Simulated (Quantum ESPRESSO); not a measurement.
WN2 under changes of volume

One of the cells (13.180 Å³/atom); the others are scaled copies at fixed shape and fractional positions:

```
CELL_PARAMETERS angstrom
1.44500 0.83427 5.46667
-1.44500 0.83427 5.46667
0.00000 -1.66854 5.46667
ATOMIC_POSITIONS crystal
W 0.00000 0.00000 0.00000
N 0.82300 0.82300 0.82300
N 0.17700 0.17700 0.17700
```

| Property | Result |
| --- | --- |
| Program | Quantum ESPRESSO 7.5 |
| Functional | PBEsol |
| Potentials or basis | GBRV 1.5 PBEsol |
| Cutoff | 762 eV |
| Density cutoff | 6095 eV |
| k mesh | 11 × 11 × 11 |
| Occupations | fermi-dirac, width 0.05 eV |
| Spin | no spin polarisation |

```csv
volume (Å³/atom),energy over the lowest point (meV/atom),pressure (GPa)
12.390,0.00,-18.2
12.653,31.65,-20.6
12.917,67.18,-22.8
13.180,106.21,-24.8
13.444,148.34,-26.6
13.708,?,?
13.971,240.49,-29.5
```

Question: What does the run at 13.708 Å³/atom give?

Answer: Energy over the lowest point 193.21 meV/atom; pressure -28.1 GPa.

Worked out: A Birch-Murnaghan fit of order 3 (a polynomial in V^(-2/3)) to the other rows has no minimum within the range. It gives 193.29 meV/atom at 13.708 Å³/atom, against the run's 193.21, and -dE/dV = -28.0 GPa, against -28.1.

Energies are extrapolated to zero smearing.

Time and hardware: 7 timed runs behind this (PBEsol single point; inputs of 3 atoms) needed 2.2 to 2.7 min of wall time each (median 2.4 min), on 2 MPI ranks of Intel Xeon Platinum 8488C (Sapphire Rapids). Launch command: `OMP_NUM_THREADS=1 mpirun -n 2 pw.x -nk 2 -in pw.in > pw.out`. The hosts were shared with other jobs.
